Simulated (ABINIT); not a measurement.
# MgTe (P6_3mc) in ABINIT: equation of state

Aim: energy against volume of MgTe in PBE, for its equilibrium volume and stiffness.

Everything below comes from runs of ABINIT 10.8.3 (patched build). Logs are shortened: lines on timing, memory, paths and dates and some standing lists are left out, and cuts for length are marked. The log counts tension as positive stress, the text compression.

## Step 1: The structure

Symmetry: P6_3mc, No. 186, hexagonal system. The conventional cell has a = 4.520 Å, b = 4.520 Å, c = 7.330 Å, α = 90.00°, β = 90.00°, γ = 120.00°. Te (site symmetry 3m) has 4 Mg at 2.74 to 2.82 Å as nearest neighbours. Mg (site symmetry 3m) is surrounded by 4 Te at 2.74 to 2.82 Å.

## Step 2: Equation of state, PBE

Input file run.abi:

```
# Datasets: one volume each
ndtset 7
getwfk -1
scalecart1 3*0.9795861087
scalecart2 3*0.9864848297
scalecart3 3*0.9932883884
scalecart4 3*1.0000000000
scalecart5 3*1.0066227096
scalecart6 3*1.0131594038
scalecart7 3*1.0196128224

# Pseudopotentials
pp_dirpath "./"
pseudos "Te.GGA_PBE-JTH.xml, Mg.GGA_PBE-JTH.xml"

# Structure
acell 3*1.0 Angstrom
rprim
     4.5200000000     0.0000000000     0.0000000000
    -2.2600000000     3.9144348251     0.0000000000
     0.0000000000     0.0000000000     7.3300000000
ntypat 2
znucl 52 12
natom 4
typat 1 1 2 2
xred
     0.6666666667     0.3333333333     0.8850000000
     0.3333333333     0.6666666667     0.3850000000
     0.6666666667     0.3333333333     0.5000000000
     0.3333333333     0.6666666667     0.0000000000

# Plane-wave basis
ecut 19.0
pawecutdg 38.0
pawxcdev 0

# k points
kptopt 1
ngkpt 7 7 4
nshiftk 1
shiftk 0.0 0.0 0.0

# Exchange and correlation
ixc 11

# Bands and occupations
nband 20
occopt 3
tsmear 0.05 eV

# SCF cycle
nstep 100
tolvrs 1.0e-9

# Output
iomode 3
prtwf 1
prtden 0
prteig 0
prtebands 0
```

Potentials or basis: JTH PAW PBE v2.0.

Started as:

```console
$ abinit run.abi > log 2>&1
```

run.abo:

```text
.Version 10.8.3 of ABINIT
 DATASET    1 : space group P6_3 m c (#186); Bravais hP (primitive hexag.)
================================================================================
 Values of the parameters that define the memory need for DATASET  1.
     intxc =       0    ionmov =       0      iscf =      17    lmnmax =       8
     lnmax =       4     mgfft =      54  mpssoang =       2    mqgrid =    3766
     natom =       4  nloc_mem =       2    nspden =       1   nspinor =       1
    nsppol =       1      nsym =      12    n1xccc =       1    ntypat =       2
    occopt =       3   xclevel =       2
       mpw =        3286          nfft =       69984          nkpt =          24
 PAW method is used; the additional fine FFT grid is defined by:
   mgfftf=        80    nfftf =    184320
================================================================================
================================================================================
[... 71 lines left out ...]
 DATASET    7 : space group P6_3 m c (#186); Bravais hP (primitive hexag.)
================================================================================
 Values of the parameters that define the memory need for DATASET  7.
     intxc =       0    ionmov =       0      iscf =      17    lmnmax =       8
     lnmax =       4     mgfft =      60  mpssoang =       2    mqgrid =    3920
     natom =       4  nloc_mem =       2    nspden =       1   nspinor =       1
    nsppol =       1      nsym =      12    n1xccc =       1    ntypat =       2
    occopt =       3   xclevel =       2
       mpw =        3702          nfft =       77760          nkpt =          24
 PAW method is used; the additional fine FFT grid is defined by:
   mgfftf=        80    nfftf =    200000
================================================================================
================================================================================

--------------------------------------------------------------------------------
------------- Echo of variables that govern the present computation ------------
--------------------------------------------------------------------------------
 -outvars: echo values of preprocessed input variables --------
            acell      1.8897261259E+00  1.8897261259E+00  1.8897261259E+00 Bohr
              amu      1.27600000E+02  2.43050000E+01
             ecut      1.90000000E+01 Hartree
           getwfk          -1
              ixc          11
           jdtset        1    2    3    4    5    6    7
         kptrlatt        7    0    0      0    7    0      0    0    4
          kptrlen1     5.42757022E+01
          kptrlen2     5.46579381E+01
          kptrlen3     5.50349013E+01
          kptrlen4     5.54067700E+01
          kptrlen5     5.57737130E+01
          kptrlen6     5.61358901E+01
          kptrlen7     5.64934532E+01
            natom           4
            nband          20
           ndtset           7
            ngfft1         36      36      54
            ngfft2         36      36      54
            ngfft3         36      36      54
            ngfft4         36      36      60
            ngfft5         36      36      60
            ngfft6         36      36      60
            ngfft7         36      36      60
          ngfftdg1         48      48      80
          ngfftdg2         48      48      80
          ngfftdg3         48      48      80
          ngfftdg4         48      48      80
          ngfftdg5         48      48      80
          ngfftdg6         50      50      80
          ngfftdg7         50      50      80
             nkpt          24
            nstep         100
             nsym          12
           ntypat           2
           occopt           3
        pawecutdg      3.80000000E+01 Hartree
         pawxcdev           0
           prtden           0
        prtebands           0
           prteig           0
            rprim1     4.4277292113E+00  0.0000000000E+00  0.0000000000E+00
                      -2.2138646057E+00  3.8345259781E+00  0.0000000000E+00
                       0.0000000000E+00  0.0000000000E+00  7.1803661768E+00
            rprim2     4.4589114302E+00  0.0000000000E+00  0.0000000000E+00
                      -2.2294557151E+00  3.8615305718E+00  0.0000000000E+00
                       0.0000000000E+00  0.0000000000E+00  7.2309338017E+00
            rprim3     4.4896635156E+00  0.0000000000E+00  0.0000000000E+00
                      -2.2448317578E+00  3.8881626589E+00  0.0000000000E+00
                       0.0000000000E+00  0.0000000000E+00  7.2808038870E+00
            rprim4     4.5200000000E+00  0.0000000000E+00  0.0000000000E+00
                      -2.2600000000E+00  3.9144348251E+00  0.0000000000E+00
                       0.0000000000E+00  0.0000000000E+00  7.3300000000E+00
            rprim5     4.5499346474E+00  0.0000000000E+00  0.0000000000E+00
                      -2.2749673237E+00  3.9403589902E+00  0.0000000000E+00
                       0.0000000000E+00  0.0000000000E+00  7.3785444614E+00
            rprim6     4.5794805052E+00  0.0000000000E+00  0.0000000000E+00
                      -2.2897402526E+00  3.9659464536E+00  0.0000000000E+00
                       0.0000000000E+00  0.0000000000E+00  7.4264584299E+00
            rprim7     4.6086499572E+00  0.0000000000E+00  0.0000000000E+00
                      -2.3043249786E+00  3.9912079401E+00  0.0000000000E+00
                       0.0000000000E+00  0.0000000000E+00  7.4737619882E+00
          spgroup         186
           tolvrs      1.00000000E-09
           tsmear      1.83746611E-03 Hartree
            typat      1  1  2  2
           useylm           1
           xangst1     2.2138646057E+00  1.2781753260E+00  6.3546240664E+00
                       1.7977427600E-17  2.5563506521E+00  2.7644409781E+00
                       2.2138646057E+00  1.2781753260E+00  3.5901830884E+00
                       1.7977427600E-17  2.5563506521E+00  0.0000000000E+00
           xangst2     2.2294557151E+00  1.2871768573E+00  6.3993764145E+00
                       2.0862362383E-17  2.5743537145E+00  2.7839095137E+00
                       2.2294557151E+00  1.2871768573E+00  3.6154669009E+00
                       2.0862362383E-17  2.5743537145E+00  0.0000000000E+00
           xangst3     2.2448317578E+00  1.2960542196E+00  6.4435114400E+00
                      -3.9641131586E-16  2.5921084393E+00  2.8031094965E+00
                       2.2448317578E+00  1.2960542196E+00  3.6404019435E+00
                      -3.9641131586E-16  2.5921084393E+00  0.0000000000E+00
           xangst4     2.2600000000E+00  1.3048116084E+00  6.4870500000E+00
                      -3.3454720475E-16  2.6096232167E+00  2.8220500000E+00
                       2.2600000000E+00  1.3048116084E+00  3.6650000000E+00
                      -3.3454720475E-16  2.6096232167E+00  0.0000000000E+00
           xangst5     2.2749673237E+00  1.3134529967E+00  6.5300118483E+00
[... 24 lines left out ...]
                      -6.3220259317E-16  4.9314731714E+00  5.3329016136E+00
                       4.2707810446E+00  2.4657365857E+00  6.9258462515E+00
                      -6.3220259317E-16  4.9314731714E+00  0.0000000000E+00
            xcart5     4.2990651872E+00  2.4820664431E+00  1.2339933992E+01
                       7.0556290061E-17  4.9641328862E+00  5.3682198723E+00
                       4.2990651872E+00  2.4820664431E+00  6.9717141199E+00
                       7.0556290061E-17  4.9641328862E+00  7.7401575370E-16
            xcart6     4.3269819769E+00  2.4981842091E+00  1.2420065678E+01
                      -8.7525916726E-17  4.9963684182E+00  5.4030794194E+00
                       4.3269819769E+00  2.4981842091E+00  7.0169862589E+00
                      -8.7525916726E-17  4.9963684182E+00  0.0000000000E+00
            xcart7     4.3545431147E+00  2.5140966395E+00  1.2499176510E+01
                      -1.3120730972E-17  5.0281932789E+00  5.4374948658E+00
                       4.3545431147E+00  2.5140966395E+00  7.0616816440E+00
                      -1.3120730972E-17  5.0281932789E+00 -7.8400415537E-16
             xred      6.6666666667E-01  3.3333333333E-01  8.8500000000E-01
                       3.3333333333E-01  6.6666666667E-01  3.8500000000E-01
                       6.6666666667E-01  3.3333333333E-01  5.0000000000E-01
                       3.3333333333E-01  6.6666666667E-01  0.0000000000E+00
            znucl       52.00000   12.00000

================================================================================

 chkinp: Checking input parameters for consistency, jdtset=   1.

 chkinp: Checking input parameters for consistency, jdtset=   2.
[... 52 lines left out ...]
- pspini: atom type   2  psp file is ./Mg.GGA_PBE-JTH.xml
 Pseudopotential format is: paw10
 basis_size (lnmax)=  4 (lmn_size=  8), orbitals=   0   0   1   1
 Spheres core radius: rc_sph= 1.90157919
 Shapefunction is SIN type: shapef(r)=[sin(pi*r/rshp)/(pi*r/rshp)]**2
 Radius for shape functions =  1.70710089
 Compensation charge density is not taken into account in XC energy/potential

   7.79292168E+03                                ecore*ucvol(ha*bohr**3)
--------------------------------------------------------------------------------

================================================================================

--- !BeginCycle
iteration_state: {dtset: 1, }
solver: {iscf: 17, nstep: 100, nline: 4, wfoptalg: 10, }
tolerances: {tolvrs: 1.00E-09, }
...
[... 1468 lines left out ...]
-Cartesian components of stress tensor (GPa)         [Pressure=  2.1424E-02 GPa]
- sigma(1 1)= -3.44795862E-01  sigma(3 2)=  0.00000000E+00
- sigma(2 2)= -3.44795861E-01  sigma(3 1)=  0.00000000E+00
- sigma(3 3)=  6.25319766E-01  sigma(2 1)=  0.00000000E+00

== END DATASET(S) ==============================================================
================================================================================

 -outvars: echo values of variables after computation  --------
            acell      1.8897261259E+00  1.8897261259E+00  1.8897261259E+00 Bohr
           etotal1    -1.4391179349E+02
           etotal2    -1.4391476486E+02
           etotal3    -1.4391707595E+02
           etotal4    -1.4391879590E+02
           etotal5    -1.4391999578E+02
           etotal6    -1.4392067923E+02
           etotal7    -1.4392097414E+02
            fcart1     1.6090488151E-29  1.0218832432E-28 -5.3014778071E-03
                      -4.8271464452E-29 -9.2898476651E-30 -5.3014778071E-03
                       1.6090488151E-29 -2.6940558229E-28  5.3014778071E-03
                       1.6090488151E-29  1.7650710564E-28  5.3014778071E-03
            fcart2     1.1983472680E-29 -2.5368424318E-29 -5.0482820660E-03
                      -3.9944908933E-30  5.7655509813E-29 -5.0482820660E-03
                      -3.9944908933E-30 -1.6143542748E-29  5.0482820660E-03
                      -3.9944908933E-30 -1.6143542748E-29  5.0482820660E-03
            fcart3     2.3802783047E-29  3.2065934132E-29 -4.8164632912E-03
                      -7.9342610155E-30 -2.2904238666E-29 -4.8164632912E-03
[... 66 lines left out ...]
                      -3.3454720475E-16  2.6096232167E+00  2.8220500000E+00
                       2.2600000000E+00  1.3048116084E+00  3.6650000000E+00
                      -3.3454720475E-16  2.6096232167E+00  0.0000000000E+00
           xangst5     2.2749673237E+00  1.3134529967E+00  6.5300118483E+00
                       3.7336780761E-17  2.6269059935E+00  2.8407396176E+00
                       2.2749673237E+00  1.3134529967E+00  3.6892722307E+00
                       3.7336780761E-17  2.6269059935E+00  4.0959149746E-16
           xangst6     2.2897402526E+00  1.3219821512E+00  6.5724157104E+00
                      -4.6316720463E-17  2.6439643024E+00  2.8591864955E+00
                       2.2897402526E+00  1.3219821512E+00  3.7132292149E+00
                      -4.6316720463E-17  2.6439643024E+00  0.0000000000E+00
           xangst7     2.3043249786E+00  1.3304026467E+00  6.6142793595E+00
                      -6.9431918159E-18  2.6608052934E+00  2.8773983655E+00
                       2.3043249786E+00  1.3304026467E+00  3.7368809941E+00
                      -6.9431918159E-18  2.6608052934E+00 -4.1487713199E-16
             xred      6.6666666667E-01  3.3333333333E-01  8.8500000000E-01
                       3.3333333333E-01  6.6666666667E-01  3.8500000000E-01
                       6.6666666667E-01  3.3333333333E-01  5.0000000000E-01
                       3.3333333333E-01  6.6666666667E-01  0.0000000000E+00
 Calculation completed.
```

It took 5.5 min on 1 thread of Arm Neoverse V1, shared host; peak memory 0.21 GiB.

What came out:

| Quantity | Value |
| --- | --- |
| Equilibrium volume | 34.50 Å³/atom (rough: see the caveat) |
| Bulk modulus at fixed shape and positions | 34 GPa (rough) |

Energy against volume, from the lowest point:
```
volume (Å³/atom)  energy (meV/atom)
          30.477              62.45
          31.126              42.24
          31.774              26.52
          32.423              14.82
          33.071               6.66
          33.720               2.01
          34.368               0.00
```

Caveat: pressures at fixed basis lie under the slope of the energies; the minimum lies near or beyond the end of the volumes run; the cell was scaled at fixed shape and fractional positions, which overstates the stiffness of a crystal with free parameters, most of all of layers and chains.
